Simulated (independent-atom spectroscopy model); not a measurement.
NaSi₂N₃: X-ray fluorescence

Material: NaSi₂N₃, density 3.168 g/cm³ (from a cell in the Crystallography Open Database). Simulated primary fluorescence of a thick homogeneous sample (Sherman equation, xraylib cascade cross sections); no secondary enhancement or detector response. Only a fixed set of main lines is modelled (Kα, Kβ; from Sc Lℓ, Lη, Lα, Lβ1-4,6,15, Lγ1-3; from Gd Mα and Mβ, which are rough), and Siegbahn partners within 80 eV are merged at their weighted mean. Lines under 1 keV or 0.3 % are left out.

Conditions: 12 keV photons, incidence 45°, take-off 45° from the surface.

```
energy (keV)  assignment  relative intensity  depth (μm)
       1.041    Na Kα1,2                 3.8         1.2
       1.740    Si Kα1,2               100.0         2.6
       1.836    Si Kβ1,3                 3.2         3.1
```

The depth is the 1/e sampling depth of each line in this geometry.

Q: How do the shares of the listed intensity compare with the atomic fractions?

A: Si: 96.5 % of the intensity, 33.3 % of the atoms; Na: 3.5 % of the intensity, 16.7 % of the atoms. Excitation, fluorescence yield and absorption in the matrix differ from line to line. No peak is listed for N (not excited, outside the range or under the cut).
